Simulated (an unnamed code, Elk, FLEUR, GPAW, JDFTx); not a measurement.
**ZnSe: 6 runs at one level of theory**

```
Se Zn
1.0
     0.00000    2.83380    2.83380
     2.83380    0.00000    2.83380
     2.83380    2.83380    0.00000
Se Zn
1 1
Direct
  0.75000 0.75000 0.75000
  0.00000 0.00000 0.00000
```

Alike in all runs: task band structure; functional LDA; k mesh 8 × 8 × 8; occupations fermi-dirac, width 0.05 eV; no spin polarisation; no spin-orbit coupling. LDA stands for any of its common fits. Pressure is positive in compression and, in plane waves, holds the error of the finite cutoff, which the unnamed code's Pulay term estimates and takes out. Gaps are the smaller of the mesh's and the band path's.

```csv
program and potentials,plane-wave cutoff (eV),notes,band gap (eV),pressure (GPa)
"FLEUR, all-electron, FLAPW",-,-,1.03,-
"JDFTx, PseudoDojo-SR-LDA-0.4.1-standard with smoothed tails",1170,18 valence electrons an atom on average,1.03,-
"Elk, all-electron APW+lo",-,-,1.03,-
"unnamed code, JTH PAW LDA",960,9 valence electrons an atom on average,?,?
"GPAW, the program's PAW data sets (release 1.2.1) made for this functional",600,9 valence electrons an atom on average,1.04,-3.63
"unnamed code, all-electron LAPW, scalar-relativistic",-,-,1.03,-3.37
```

Problem. Estimate from the other rows what the run with the unnamed code, JTH PAW LDA gave.

Solution. Band gap 1.03 eV; pressure -3.40 GPa. The other rows, which needn't bracket it: band gap 1.03 to 1.04; pressure -3.63 to -3.37.

Cost: 6 timed runs behind this (inputs of 2 atoms). Of these: LDA band structure in Elk, 14 s on 4 threads. The hosts were shared with other jobs. The unnamed code was a development build.
